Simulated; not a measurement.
Crystal: CaIn.

```
In Ca
1.0
     3.84337    0.00000    0.00000
     0.00000    3.84337    0.00000
     0.00000    0.00000    3.84337
In Ca
1 1
Cartesian
  1.9217 1.9217 1.9217
  0.0000 0.0000 0.0000
```

The cell comes from a database or a generator and needn't be the stable form of this composition.

Base run:

```yaml
Program: an electronic-structure code
Functional: r2SCAN
Potentials_or_basis: built-in PAW
Cutoff: "500 eV (not typed: the program's choice for these potentials)"
k_mesh: 7 × 7 × 7
Occupations: fermi-dirac, width 0.05 eV
Spin: no spin polarisation
```

Its results: band gap on the k mesh none (metal or under the smearing width); pressure -0.2 GPa.

Task: The run is repeated on the same cell with these changes: functional from r2SCAN to PBE; cutoff from 500 eV (not typed: the program's choice for these potentials) to 420 eV (not typed: the program's choice for these potentials); occupations from fermi-dirac, width 0.05 eV to gaussian, width 0.1 eV. What comes out?

Result: Band gap on the k mesh none (metal or under the smearing width); pressure 0.5 GPa.

Caveats: the PAW data sets come from PBE, with cores solved anew for the run's functional, which leaves a small shift of forces and pressure (some runs).

Run times: of two timed runs behind this (inputs of 2 atoms), the shorter took 0.69 s of wall time and the longer 2.3 s, on 2 threads of Arm Neoverse V2. For example: PBE single point, 0.69 s. The hosts were shared, so the times are rough. The program was a development build.
